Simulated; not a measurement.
Perturbing Ta₅Si₃

Base: an entry of the Crystallography Open Database (COD), ions relaxed with PBE at fixed cell.

```
CELL_PARAMETERS angstrom
-3.25850 3.25850 5.93650
3.25850 -3.25850 5.93650
3.25850 3.25850 -5.93650
ATOMIC_POSITIONS crystal
Ta 0.81498 0.31498 0.82926
Ta 0.31498 0.48571 0.50000
Ta 0.48571 0.98571 0.17074
Ta 0.98571 0.81498 0.50000
Ta 0.68502 0.51429 0.50000
Ta 0.18502 0.68502 0.17074
Ta 0.01429 0.18502 0.50000
Ta 0.51429 0.01429 0.82926
Ta 0.00000 0.00000 0.00000
Ta 0.50000 0.50000 0.00000
Si 0.25000 0.25000 0.00000
Si 0.75000 0.75000 0.00000
Si 0.86988 0.36988 0.23977
Si 0.36988 0.13012 0.50000
Si 0.13012 0.63012 0.76023
Si 0.63012 0.86988 0.50000
```

Atoms are numbered from 1 in the order listed; like atoms form one site, named after its first atom.

The numbers come from a DFT calculation (PBE, plane waves and PAW, scalar-relativistic, 420 eV cutoff, Γ-centred 8×8×8 k-points, Fermi–Dirac smearing 0.05 eV).

**Question.** Variant: z stretched by 3 %, ions relaxed. What happens to the gradients (10²¹ V/m²)?

**Answer.** 

| site | atoms | V_zz base | η base | V_zz variant | η variant |
| --- | --- | --- | --- | --- | --- |
| Ta1 | 1, 2, 3, 4, 5, … | -9.27 | 0.76 | -7.73 | 0.71 |
| Ta9 | 9, 10 | 12.54 | 0.00 | 16.51 | 0.00 |
| Si11 | 11, 12 | 1.95 | 0.00 | 2.38 | 0.00 |
| Si13 | 13, 14, 15, 16 | 2.27 | 0.67 | 2.20 | 0.90 |

The largest change of V_zz is on Ta9, from 12.54 to 16.51. In per cent, |V_zz| changes by -17 to +32 on Ta, -3 on Si (all sites that start above 2). Where |V_zz| stays above 0.1, η moves most on Si13, from 0.67 to 0.90.

The run finds no gap above 0.1 eV (a metal, or nearly one), so the gradients can move by 10 % or more with the k-mesh. Without spin–orbit coupling the gradients at and beside Ta can be off by some per cent, at some sites by more. With these PAW files V_zz is typically within 2 to 3 % of all-electron values, but misses above 10 % occur on Ta.

Timing: of two timed runs behind this (inputs of 16 atoms), the shorter needed 48 s of wall time and the longer 63 s, on 4 threads of Intel Xeon Platinum 8488C (Sapphire Rapids). Launch command: `dft run input.yaml --threads 4 --pin off --max-ram 8192MiB --backend cpu --events-out ev --progress --plain --runs-dir out`. The hosts were shared, so the times are rough. The program was a development build.
